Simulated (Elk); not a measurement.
# BeSe (F-43m) in Elk: tuning mixer

Aim: find the choice of mixer that runs BeSe fastest, at PBE. This setting moves, with any that are tied to it; all else stays.

All numbers are computed with Elk 11.2.3 (patched build); they aren't measurements. Logs are shortened: lines on timing, memory, paths and dates and some standing lists are left out, and cuts for length are marked.

**1. The structure**

It takes space group F-43m (No. 216, cubic). Conventional cell: a = 5.070 Å, b = 5.070 Å, c = 5.070 Å, α = 90.00°, β = 90.00°, γ = 90.00°. Around Se (site symmetry -43m) lie 4 Be at 2.20 Å. Be (site symmetry -43m) has 4 Se at 2.20 Å as nearest neighbours.

**2. With mixer Broyden**

Input file elk.in:

```
tasks
  0

xctype
  20

rgkmax
  8.0

gmaxvr
  14.0

lmaxapw
  9

lmaxo
  8

nrmtscf
  1.5

nempty
  8

epspot
  1e-06

epsengy
  1e-05

maxscl
  80

stype
  3

swidth
  0.001837466

mixtype
  3

tforce
  .true.

sppath
  './'

avec
  0.00000000000 4.79045572593 4.79045572593
  4.79045572593 0.00000000000 4.79045572593
  4.79045572593 4.79045572593 0.00000000000

atoms
  2
  'Se.in'
  1
  0.7500000000 0.7500000000 0.7500000000   0.000 0.000 0.000
  'Be.in'
  1
  0.0000000000 0.0000000000 0.0000000000   0.000 0.000 0.000

ngridk
  9 9 9
```

Input file Se.in:

```
 'Se'                                       : spsymb
 'selenium'                                 : spname
  -34.0000                                  : spzn
   143935.2749                              : spmass
  0.342997E-06    2.2600    37.1314    500    : rminsp, rmt, rmaxsp, nrmt
  12                                        : nstsp
   1   0   1   2.00000  T                   : nsp, lsp, ksp, occsp, spcore
   2   0   1   2.00000  T
   2   1   1   2.00000  T
   2   1   2   4.00000  T
   3   0   1   2.00000  T
   3   1   1   2.00000  T
   3   1   2   4.00000  T
   3   2   2   4.00000  F
   3   2   3   6.00000  F
   4   0   1   2.00000  F
   4   1   1   2.00000  F
   4   1   2   2.00000  F
   1                                        : apword
    0.1500   0  F                           : apwe0, apwdm, apwve
   0                                        : nlx
   5                                        : nlorb
   0   2                                    : lorbl, lorbord
    0.1500   0  F                           : lorbe0, lorbdm, lorbve
    0.1500   1  F
   1   2                                    : lorbl, lorbord
    0.1500   0  F                           : lorbe0, lorbdm, lorbve
    0.1500   1  F
   2   2                                    : lorbl, lorbord
    0.1500   0  F                           : lorbe0, lorbdm, lorbve
    0.1500   1  F
   2   2                                    : lorbl, lorbord
    0.1500   0  F                           : lorbe0, lorbdm, lorbve
   -1.9444   0  T
   0   2                                    : lorbl, lorbord
    0.1500   0  F                           : lorbe0, lorbdm, lorbve
   -0.6402   0  T
```

Input file Be.in:

```
 'Be'                                       : spsymb
 'beryllium'                                : spname
  -4.00000                                  : spzn
   16428.20280                              : spmass
  0.100000E-05    1.6900    40.4673    300    : rminsp, rmt, rmaxsp, nrmt
   2                                        : nstsp
   1   0   1   2.00000  T                   : nsp, lsp, ksp, occsp, spcore
   2   0   1   2.00000  F
   1                                        : apword
    0.1500   0  F                           : apwe0, apwdm, apwve
   0                                        : nlx
   2                                        : nlorb
   0   2                                    : lorbl, lorbord
    0.1500   0  F                           : lorbe0, lorbdm, lorbve
    0.1500   1  F
   1   2                                    : lorbl, lorbord
    0.1500   0  F                           : lorbe0, lorbdm, lorbve
    0.1500   1  F
```

Potentials or basis: APW+lo.

Command:

```console
$ OMP_NUM_THREADS=16 elk
```

INFO.OUT:

```text
┌─────────────────────────┐
│ Elk code version 11.2.3 │
└─────────────────────────┘

All units are atomic (Hartree, Bohr, etc.)

┌─────────────────────────────────────────────────┐
│ Ground-state run starting from atomic densities │
└─────────────────────────────────────────────────┘

Lattice vectors :
   0.000000000       4.790455726       4.790455726
   4.790455726       0.000000000       4.790455726
   4.790455726       4.790455726       0.000000000

Reciprocal lattice vectors :
 -0.6558024608      0.6558024608      0.6558024608
  0.6558024608     -0.6558024608      0.6558024608
  0.6558024608      0.6558024608     -0.6558024608

Unit cell volume      :    219.8672213
Brillouin zone volume :    1.128181873

Muffin-tin inner radius fraction :   0.1000000000E-01

Nuclei treated as point charges

Species : 1 (Se)
 parameters loaded from : Se.in
 name : selenium
 nuclear charge    :   -34.00000000
 electronic charge :    34.00000000
 atomic mass :    143935.2749
 muffin-tin radius :    2.260000000
 number of radial points in muffin-tin :    749
 inner part over the whole radius :   0.9972007845E-02
 number on inner part of muffin-tin    :    535
 approximate nuclear radius :   0.7785908700E-04
 number of mesh points to nuclear radius :    272
 atomic positions (lattice), magnetic fields (Cartesian) :
  1 :   0.00000000  0.00000000  0.00000000    0.00000000  0.00000000  0.00000000

Species : 2 (Be)
 parameters loaded from : Be.in
 name : beryllium
 nuclear charge    :   -4.000000000
 electronic charge :    4.000000000
 atomic mass :    16428.20280
 muffin-tin radius :    1.690000000
 number of radial points in muffin-tin :    449
 inner part over the whole radius :   0.9971417177E-02
 number on inner part of muffin-tin    :    309
 approximate nuclear radius :   0.4290726161E-04
 number of mesh points to nuclear radius :    128
 atomic positions (lattice), magnetic fields (Cartesian) :
  1 :   0.25000000  0.25000000  0.25000000    0.00000000  0.00000000  0.00000000

Total number of atoms per unit cell :    2
Total muffin-tin volume :    68.57043282
 ratio of muffin-tin to unit cell volume :   0.3118720126

Spin treatment :
 spin-unpolarised

Number of Bravais lattice symmetries :   48
Number of crystal symmetries         :   24
Crystal has no inversion symmetry
Complex Hermitian eigensolver will be used

k-point grid :      9     9     9
k-point offset :    0.000000000       0.000000000       0.000000000
k-point set is reduced with full crystal symmetry group
Total number of k-points :       55

Muffin-tin radius times maximum |G+k| :    8.000000000
 using average radius
Maximum |G+k| for APW functions       :    4.050632911
Maximum (1/2)|G+k|²                   :    8.203813491
Maximum |G| for potential and density :    14.00000000
[... 82 lines left out ...]
  species : 2 (Be)
   atom 1                    :    2.728143382     (  0.2024965145E-02)
 total in muffin-tins        :    34.94598373
 total calculated charge     :    37.99785749
 total charge                :    38.00000000
 error                       :   0.2142505152E-02

┌─────────────────┐
│ Loop number : 2 │
└─────────────────┘

Energies :
 Fermi                       :     0.10907771418355
 sum of occupied eigenvalues :     -1417.0078765374
 electron kinetic            :      2500.9860142870
 core electron kinetic       :      2292.5447899882
 Coulomb                     :     -4857.2098231068
 Coulomb potential           :     -3798.1502052086
 nuclear-nuclear             :     -291.80861136593
 electron-nuclear            :     -5337.0132033934
 Madelung                    :     -2958.1347205025
 xc potential                :     -119.84368561583
 exchange                    :     -89.182370548713
 correlation                 :     -1.8022647092504
 electron entropic           :    -0.36706498058153E-11
 total energy                :     -2447.2084440777
[... 9 lines left out ...]
Charges :
 core                        :    20.00000000
 valence                     :    18.00000000
 interstitial                :    3.053699867
 muffin-tins (core leakage)
  species : 1 (Se)
   atom 1                    :    32.21910087     (  0.1478290934E-03)
  species : 2 (Be)
   atom 1                    :    2.727199265     (  0.2025230390E-02)
 total in muffin-tins        :    34.94630013
 total calculated charge     :    37.99785717
 total charge                :    38.00000000
 error                       :   0.2142831178E-02

RMS change in Kohn-Sham potential (target) :    5.097373423     (  0.1000000000E-05)
Absolute change in total energy (target)   :    1.770932089     (  0.1000000000E-04)

[... 13 loops left out; their totals and residuals stand in TOTENERGY.OUT and RMSDVS.OUT ...]

┌──────────────────┐
│ Loop number : 16 │
└──────────────────┘

Energies :
 Fermi                       :     0.21942305582063
 sum of occupied eigenvalues :     -1412.7561387037
 electron kinetic            :      2503.1126711730
 core electron kinetic       :      2293.3839621942
 Coulomb                     :     -4857.1841146093
 Coulomb potential           :     -3797.5035634102
 nuclear-nuclear             :     -291.80861136593
 electron-nuclear            :     -5337.5233179336
 Madelung                    :     -2958.4323329042
 xc potential                :     -118.36524646642
 exchange                    :     -89.189914538598
 correlation                 :     -1.8030044295991
 electron entropic           :    -0.36902039153754E-11
 total energy                :     -2445.0643624045
[... 9 lines left out ...]
Charges :
 core                        :    20.00000000
 valence                     :    18.00000000
 interstitial                :    3.050649299
 muffin-tins (core leakage)
  species : 1 (Se)
   atom 1                    :    32.27958866     (  0.1470711812E-03)
  species : 2 (Be)
   atom 1                    :    2.669762044     (  0.2014766419E-02)
 total in muffin-tins        :    34.94935070
 total calculated charge     :    37.99786257
 total charge                :    38.00000000
 error                       :   0.2137427976E-02

RMS change in Kohn-Sham potential (target) :   0.8379540468E-07 (  0.1000000000E-05)
Absolute change in total energy (target)   :   0.2724684691E-05 (  0.1000000000E-04)

Convergence targets achieved

┌──────────────────┐
│ Loop number : 17 │
└──────────────────┘

Energies :
 Fermi                       :     0.21942307508888
 sum of occupied eigenvalues :     -1412.7561379088
 electron kinetic            :      2503.1126722105
 core electron kinetic       :      2293.3839627977
 Coulomb                     :     -4857.1841148966
 Coulomb potential           :     -3797.5035637644
 nuclear-nuclear             :     -291.80861136593
 electron-nuclear            :     -5337.5233181252
 Madelung                    :     -2958.4323330144
 xc potential                :     -118.36524635491
 exchange                    :     -89.189914534896
 correlation                 :     -1.8030044308522
 electron entropic           :    -0.36902042162137E-11
 total energy                :     -2445.0643616519
[... 9 lines left out ...]
Charges :
 core                        :    20.00000000
 valence                     :    18.00000000
 interstitial                :    3.050649336
 muffin-tins (core leakage)
  species : 1 (Se)
   atom 1                    :    32.27958863     (  0.1470711812E-03)
  species : 2 (Be)
   atom 1                    :    2.669762036     (  0.2014766441E-02)
 total in muffin-tins        :    34.94935066
 total calculated charge     :    37.99786257
 total charge                :    38.00000000
 error                       :   0.2137427999E-02

┌──────────────────────────────┐
│ Self-consistent loop stopped │
└──────────────────────────────┘

Warning : core states of species 1 leak from the muffin-tin :   0.1470711812E-03

Warning : core states of species 2 leak from the muffin-tin :   0.2014766441E-02

Warning : forces by one radial function for each l from d on (see nxlo)

Wrote STATE.OUT

Warning : forces can be off the total's slope at a low rgkmax or by a GGA

Forces :
 species :    1 (Se)
  atom :    1
   Hellmann-Feynman          :    -0.00000000    0.00000000   -0.00000000
   IBS                       :     0.00000000   -0.00000000    0.00000000
   total force               :     0.00000000   -0.00000000   -0.00000000
   total magnitude           :     0.00000000
 species :    2 (Be)
  atom :    1
   Hellmann-Feynman          :     0.00000000    0.00000000    0.00000000
   IBS                       :    -0.00000000    0.00000000    0.00000000
   total force               :    -0.00000000    0.00000000    0.00000000
   total magnitude           :     0.00000000
```

Run time: 8.3 s. Hardware: 16 threads of Arm Neoverse N1, host not shared; peak memory 0.21 GiB.

What came out:

```yaml
Free_energy: -66533.5907 eV
Band_gap_on_the_k_mesh: 2.62 eV, indirect (least direct gap 4.70 eV)
```

**3. With mixer Broyden, history 3**

Changes to elk.in since step 2:

```diff
@@ -42,2 +42,5 @@
 
+mixsdb
+  3
+
 tforce
```

Se.in is that of step 2.

Be.in is that of step 2.

Potentials or basis: APW+lo.

Command:

```console
$ OMP_NUM_THREADS=16 elk
```

Run time: 7.4 s. Hardware: 16 threads of Arm Neoverse N1, host not shared; peak memory 0.2 GiB.

It converged, with:

```yaml
Free_energy: -66533.5907 eV
Band_gap_on_the_k_mesh: 2.62 eV, indirect (least direct gap 4.70 eV)
```

**4. With mixer Broyden, history 10**

Changes to elk.in since step 3:

```diff
@@ -43,3 +43,3 @@
 mixsdb
-  3
+  10
```

Se.in is that of step 3.

Be.in is that of step 3.

Command:

```console
$ OMP_NUM_THREADS=16 elk
```

Wall time 7.9 s (16 threads of Arm Neoverse N1, host not shared); peak memory 0.21 GiB.

Results (log left out):

| Item | Value |
| --- | --- |
| Free energy | -66533.5908 eV |
| Band gap on the k mesh | 2.62 eV, indirect (least direct gap 4.70 eV) |

**5. With mixer adaptive linear**

Changes to elk.in since step 4:

```diff
@@ -40,6 +40,3 @@
 mixtype
-  3
-
-mixsdb
-  10
+  1
```

Se.in is that of step 4.

Be.in is that of step 4.

Command:

```console
$ OMP_NUM_THREADS=16 elk
```

Run time: 11 s. Hardware: 16 threads of Arm Neoverse N1, host not shared; peak memory 0.2 GiB.

It converged, with:

- Free energy: -66533.5907 eV
- Band gap on the k mesh: 2.62 eV, indirect (least direct gap 4.70 eV)

**6. With mixer adaptive linear, beta0 0.2**

Changes to elk.in since step 5:

```diff
@@ -42,2 +42,5 @@
 
+beta0
+  0.2
+
 tforce
```

Se.in is that of step 5.

Be.in is that of step 5.

Potentials or basis: APW+lo.

Command:

```console
$ OMP_NUM_THREADS=16 elk
```

Wall time 7.8 s (16 threads of Arm Neoverse N1, host not shared); peak memory 0.2 GiB.

The run converged. Its results:

- Free energy: -66533.5907 eV
- Band gap on the k mesh: 2.62 eV, indirect (least direct gap 4.70 eV)

**7. With mixer linear 0.1**

Changes to elk.in since step 6:

```diff
@@ -40,6 +40,6 @@
 mixtype
-  1
+  0
 
 beta0
-  0.2
+  0.1
```

Se.in is that of step 6.

Be.in is that of step 6.

Command:

```console
$ OMP_NUM_THREADS=16 elk
```

It took 36 s on 16 threads of Arm Neoverse N1, host not shared; peak memory 0.2 GiB.

No converged result was reached.

**8. With mixer linear 0.3**

Changes to elk.in since step 7:

```diff
@@ -43,3 +43,3 @@
 beta0
-  0.1
+  0.3
```

Se.in is that of step 7.

Be.in is that of step 7.

Command:

```console
$ OMP_NUM_THREADS=16 elk
```

It took 21 s on 16 threads of Arm Neoverse N1, host not shared; peak memory 0.2 GiB.

The run converged. Its results:

| Property | Result |
| --- | --- |
| Free energy | -66533.5907 eV |
| Band gap on the k mesh | 2.62 eV, indirect (least direct gap 4.70 eV) |

**9. With mixer Broyden on the density**

Changes to elk.in since step 8:

```diff
@@ -40,6 +40,6 @@
 mixtype
-  0
+  3
 
-beta0
-  0.3
+mixrho
+  .true.
```

Se.in is that of step 8.

Be.in is that of step 8.

Potentials or basis: APW+lo.

Command:

```console
$ OMP_NUM_THREADS=16 elk
```

Wall time 8.3 s (16 threads of Arm Neoverse N1, host not shared); peak memory 0.21 GiB.

It converged, with:

```yaml
Free_energy: -66533.5907 eV
Band_gap_on_the_k_mesh: 2.62 eV, indirect (least direct gap 4.70 eV)
```

**10. The series at a glance**

| mixer | energy less the last converged row (meV/atom) | SCF cycles | wall time (s) | peak memory (GiB) |
| --- | --- | --- | --- | --- |
| Broyden | 0.00 | 17 | 8.3 | 0.21 |
| Broyden, history 3 | 0.01 | 15 | 7.4 | 0.2 |
| Broyden, history 10 | -0.01 | 16 | 7.9 | 0.21 |
| adaptive linear | 0.04 | 23 | 11 | 0.2 |
| adaptive linear, beta0 0.2 | 0.00 | 16 | 7.8 | 0.2 |
| linear 0.1 | not converged | - | - | - |
| linear 0.3 | -0.01 | 45 | 21 | 0.2 |
| Broyden on the density | 0.00 | 17 | 8.3 | 0.21 |

Fastest here: Broyden, history 3 (7.4 s), level within noise with Broyden, Broyden, history 10, adaptive linear, beta0 0.2, Broyden on the density; slowest of those that converged: linear 0.3 (21 s). These are single runs, one after another on one machine, so differences under about a fifth mean little.

Caveats: an odd mesh through Γ misses points on the zone boundary, where band edges often lie; some core charge leaks from the spheres.
